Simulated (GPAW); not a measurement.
A calculation with GPAW 26.7.0 of CaIn (ASE script, structure typed inline):

run.py

```python
from ase import Atoms
from ase.dft.bandgap import bandgap
from ase.io import write
from ase.units import Bohr, GPa
from gpaw import GPAW, PW
from gpaw.elf import elf_from_dft_calculation

atoms = Atoms(['In', 'Ca'],
              cell=[[3.84336532, 0.0, 0.0],
                    [0.0, 3.84336532, 0.0],
                    [0.0, 0.0, 3.84336532]],
              scaled_positions=[[0.5, 0.5, 0.5],
                                [0.0, 0.0, 0.0]],
              pbc=True)

calc = GPAW(mode=PW(600),
            xc='PBE',
            kpts={'size': (7, 7, 7), 'gamma': True},
            occupations={'name': 'fermi-dirac', 'width': 0.05},
            nbands=21,
            convergence={'density': 1e-05, 'energy': 1e-05},
            maxiter=150,
            txt='gpaw.txt')
atoms.calc = calc
energy = atoms.get_potential_energy()
forces = atoms.get_forces()
stress = atoms.get_stress()
calc.write('gs.gpw')
write('result.traj', atoms)
print(f'Energy: {energy:.6f} eV')
print('Forces (eV/A):')
print(forces.round(4))
print('Stress (GPa):', (stress / GPa).round(3))
print('Fermi level:', round(calc.get_fermi_level(), 4), 'eV')
print(f'Gap: {bandgap(calc)[0]:.4f} eV, direct: {bandgap(calc, direct=True)[0]:.4f} eV')

# fields on the real-space grid
write('density.cube', atoms, data=calc.get_pseudo_density() * Bohr**3)
write('potential.cube', atoms, data=calc.get_electrostatic_potential())
write('elf.cube', atoms, data=elf_from_dft_calculation(calc).data)
```

Potentials or basis: GPAW PAW data sets (gpaw-data 1.2.1), pw.

Run with:

```console
$ OMP_NUM_THREADS=1 python run.py
```

The cell comes from a database or a generator and needn't be the stable form of this composition.

**Question.** Write the same calculation in another form: native input, Cartesian positions.

**Answer.** As run:

File run.py:

```python
from ase.io import read
from gpaw import PW
from gpaw.dft import DFT

atoms = read('CaIn.xyz')

dft = DFT(atoms,
          mode=PW(600),
          xc='PBE',
          kpts={'size': (7, 7, 7), 'gamma': True},
          occupations={'name': 'fermi-dirac', 'width': 0.05},
          nbands=21,
          convergence={'density': 1e-05, 'energy': 1e-05},
          maxiter=150,
          txt='gpaw.txt')
print(f'Energy: {dft.calculate_energy():.6f} eV')
print('Forces (eV/A):')
print(dft.calculate_forces().round(4))
print('Stress (eV/A^3):', dft.calculate_stress().round(6))
dft.write_gpw_file('gs.gpw')
```

Contents of CaIn.xyz:

```xyz
2
Lattice="3.8433653200 0.0000000000 0.0000000000 0.0000000000 3.8433653200 0.0000000000 0.0000000000 0.0000000000 3.8433653200" Properties=species:S:1:pos:R:3 pbc="T T T"
In     1.9216826600      1.9216826600      1.9216826600
Ca     0.0000000000      0.0000000000      0.0000000000
```

Potentials or basis: GPAW PAW data sets (gpaw-data 1.2.1), pw.

Run with:

```console
$ OMP_NUM_THREADS=1 python run.py
```

Both were run:

|  | ASE script, structure typed inline | native input, Cartesian positions |
| --- | --- | --- |
| Pressure | 0.5 GPa | 0.5 GPa |
| Band gap on the k mesh | none (metal or under the smearing width) | none (metal or under the smearing width) |

Keys that steer only the numerical path or the files written may differ.

Two timed runs behind this (PBE single point; inputs of 2 atoms) took 16 s of wall time each, on one thread of Arm Neoverse V1. The hosts were shared with other jobs, which can slow a run.
